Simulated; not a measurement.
As2Ru: computed properties

The calculation used an electronic-structure code, DFT PBE, scalar-relativistic, plane waves, PAW.

Plane waves to 420 eV, a k mesh through Γ of 8×6×12 on the computed 6-atom cell and Gaussian smearing (0.02 eV); no spin polarisation.

The structure is relaxed at this level of theory with its symmetry kept. Whether it is the stable form of this composition wasn't checked.

```
As Ru
1.0
     5.48292    0.00000    0.00000
     0.00000    6.23893    0.00000
     0.00000    0.00000    3.01015
As Ru
4 2
Direct
  0.17096 0.36541 0.00000
  0.82904 0.63459 0.00000
  0.67096 0.13459 0.50000
  0.32904 0.86541 0.50000
  0.00000 0.00000 0.00000
  0.50000 0.50000 0.50000
```

| Quantity | Value |
| --- | --- |
| Space group | Pnnm (No. 58) |
| Volume per atom | 17.16 Å³ |
| Formation energy from the elements' standard states (uncorrected) | -0.383 eV/atom |
| Kohn–Sham band gap | 0.45 eV, indirect from (-0.500, -0.500, 0.159) to (0.000, 0.000, 0.250) |
| Löwdin character of the top 1 eV of the valence band | Ru 4d 58 %, As 4p 37 % |
| Löwdin character of the lowest 1 eV of the conduction band | Ru 4d 58 %, As 4p 35 % |
| Electron masses at the edge by Cartesian direction of the standard setting (m_e; degenerate bands sorted by energy; no spin-orbit coupling) | x: 0.43; y: 3.1; z: 0.78 |
| Hole masses at the edge by Cartesian direction of the standard setting (m_e; degenerate bands sorted by energy; no spin-orbit coupling) | x: 0.25, 0.25; y: 0.29, 0.29; z: 0.32, 0.32 |
| Bader charges (e) | As (4 in the cell) 0.01, Ru (2 in the cell) -0.01 |

Time and hardware: 4 of the runs behind this (inputs of 2 to 6 atoms) took 5.1 s to 4.3 min of wall time each, on 1 to 4 threads (processor not recorded). Among them: PBE single point, 4.3 min on one thread. Launch command of the longest: `dft run input.yaml --threads 1 --pin off --max-ram 2560MiB --backend cpu --events-out ev --progress --plain --runs-dir out`. The program was a development build.
